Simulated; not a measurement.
Method: DFT PBE, scalar-relativistic, plane waves, PAW. Settings: cutoff 420 eV, Γ-centred meshes no coarser than 0.19 Å⁻¹ for metals and 0.3 Å⁻¹ for insulators (2π included), Gaussian smearing.

Temperature and zero-point effects are left out. Larger cells and other orderings weren't all tried, so the list isn't exhaustive. The k mesh leaves about 4 meV/atom of noise in metals. Spin–orbit coupling is left out. No run is spin-polarised.

5 distinct structures were compared, and 4 of them are shown here.

Question: Order these relaxed structures of Mo₃Os by energy, lowest first, with the energy over the lowest of them.
A.

```
Mo Os
1.0
     0.00000    3.13875    3.13875
     3.13875    0.00000    3.13875
     3.13875    3.13875    0.00000
Mo Os
3 1
Direct
  0.50000 0.50000 0.50000
  0.25000 0.25000 0.25000
  0.75000 0.75000 0.75000
  0.00000 0.00000 0.00000
```

B.

```
Mo Os
1.0
     4.98984    0.00000    0.00000
     0.00000    4.98984    0.00000
     0.00000    0.00000    4.98984
Mo Os
6 2
Direct
  0.25000 0.00000 0.50000
  0.50000 0.75000 0.00000
  0.75000 0.00000 0.50000
  0.50000 0.25000 0.00000
  0.00000 0.50000 0.75000
  0.00000 0.50000 0.25000
  0.00000 0.00000 0.00000
  0.50000 0.50000 0.50000
```

C.

```
Mo Os
1.0
     4.42784    0.00000    0.00000
    -2.21392    3.83462    0.00000
     0.00000    0.00000    7.78174
Mo Os
6 2
Direct
  0.00000 0.00000 0.25000
  0.00000 0.00000 0.75000
  0.33333 0.66667 0.57230
  0.66667 0.33333 0.07230
  0.33333 0.66667 0.92770
  0.66667 0.33333 0.42770
  0.33333 0.66667 0.25000
  0.66667 0.33333 0.75000
```

D.

```
Mo Os
1.0
     5.62016    0.00000    0.00000
    -2.81008    4.86720    0.00000
     0.00000    0.00000    4.53376
Mo Os
6 2
Direct
  0.83157 0.66314 0.25000
  0.16843 0.83157 0.75000
  0.33686 0.16843 0.25000
  0.16843 0.33686 0.75000
  0.83157 0.16843 0.25000
  0.66314 0.83157 0.75000
  0.33333 0.66667 0.25000
  0.66667 0.33333 0.75000
```

Answer: B (0 meV/atom), A (142 meV/atom), D (245 meV/atom), C (376 meV/atom).

Cost: 7 of the runs behind this (PBE cell relaxation) needed 2.9 s to 4.4 min of wall time each (median 65 s), on 1 to 4 threads of various Intel Xeon processors (where recorded). Launch command of the longest: `dft run input.yaml --threads 1 --pin off --max-ram 2560MiB --backend cpu --events-out ev --progress --plain --runs-dir out`. Some hosts were shared with other jobs. The program was a development build.
